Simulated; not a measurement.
# HfSiO4: Eu on a Hf site

Computed with a plane-wave PAW code (scalar-relativistic, PAW set soft_2): PBE+U (Eu 6 eV), collinear spin, 420 eV cutoff, k-mesh 2×2×2. The host itself was relaxed with PBE.

The relaxed host crystal (Kohn–Sham gap 5.31 eV over the whole zone):

```xyz
12
Lattice="-3.3225 3.3225 3.0075 3.3225 -3.3225 3.0075 3.3225 3.3225 -3.0075" Properties=species:S:1:pos:R:3 pbc="T T T"
Hf    0.0000    0.0000    0.0000
Hf    0.0000    3.3225    1.5037
Si    3.3225    0.0000    1.5037
Si    0.0000    0.0000    3.0075
O     3.3225    2.0984   -1.0891
O     4.5465    0.0000    0.4147
O     2.0984    0.0000    0.4147
O     0.0000    1.2241    1.9184
O     2.0984    3.3225    1.0891
O     3.3225    1.2241    2.5928
O     3.3225   -1.2241    2.5928
O     1.2241    0.0000    4.0965
```

Supercell of 36 atoms, rows of the matrix [[-1,0,-1],[0,1,1],[2,1,0]] times the cell vectors; Eu on a Hf site at (0.000, 0.000, 0.000) in fractions of the cell above. Atoms are relaxed at the host's cell; charged cells sit in a uniform background. The cell loses 1 of its 6 Hf, so this is a heavily doped crystal.

Distances from the Eu atom (Å), by shell of the perfect crystal:

```csv
shell,perfect crystal,charge 0,charge -1,charge -2
4 O,2.14,2.21,2.19,2.22
4 O,2.28,2.41,2.43,2.51
2 Si,3.01,3.06,3.05,3.04
```

```tsv
charge	moment of the cell (μB)	moment on Eu (μB)	4f electrons on Eu	gap of the cell on the mesh (eV)	carriers
0	5.00	5.77	6.1	0.00	in a band of the host or near its edge
-1	6.00	5.79	6.1	2.96	none in the bands
-2	7.00	6.54	7.0	1.00	none in the bands
```

On this mesh the host's own supercell has a gap of 5.32 eV.

The moment on Eu matches Eu3+ (4f6) at charge -1. At charge 0 the moment on Eu stays as at -1, so the hole isn't in its 4f shell. At charge 0 a carrier lies in a band of the host or at its edge (levels aligned by the semicore states), so it isn't shown to be bound to the defect (semilocal functionals spread carriers too far and can miss a bound one), and no level is taken from that state.

Task: Where are the charge-transition levels, and which charge is stable?

Result: Charge-transition levels, with point-charge and potential-alignment terms: (-1/-2) lies 4.50 eV above the valence band top. Lowest charge for a Fermi level at mid gap: -1, at the conduction band bottom: -2 (among the charges 0, -1, -2).

No formation energy is given, since the elements' reference energies were found without the U used here.

Caveats: open f or d shells may hold a state above the lowest; at charge 0: bands were filled unevenly over the k points at some point of the run; semilocal functionals make gaps too small, which shifts levels too; small supercell, so energies and levels can be off by tenths of an eV; only one start was made, so other minima are possible.

Europium enters the Hf site as Eu3+ over most of the gap and becomes Eu2+ only when the Fermi level is high in it, above the (-1/-2) level at 4.50 eV. The extra electron completes the half-filled 4f7 shell, whose exchange stabilisation makes europium one of the most easily reduced lanthanides. In the neutral cell the missing electron comes from the host's mainly O 2p valence states rather than from Eu3+, so this state is not Eu4+.

The surrounding oxygen shells move outward because Eu3+ is larger than Hf4+, and Eu2+ larger still. Most of the strain falls on the longer Eu–O contacts, which grow from 2.28 Å in the host to 2.43 Å around Eu3+ and 2.51 Å around Eu2+, while the Si neighbours barely move. This suggests that the stiff silicate tetrahedra adapt mainly by tilting and distorting. The height of the reduction level also depends on the chosen U, since the added electron enters the 4f shell.

Run times: 8 of the runs behind this needed 5.5 s to 4.7 min of wall time each (median 87 s), on 8 threads of Arm Neoverse N1. Among them: PBE single point (36 atoms), 5.5 s; PBE cell relaxation (2 runs, 12 atoms), 9.7 to 19 s each; PBE phonon run, 2.6 min; PBE+U relaxation (3 runs, 36 atoms), 2.8 to 4.7 min each. Launch command: `dft run input.yaml --threads 8 --pin off --max-ram 16384MiB --backend cpu --events-out ev --progress --plain --runs-dir out`. Each time covers all that its run computed. The machines were shared with other jobs. The program was a development build.
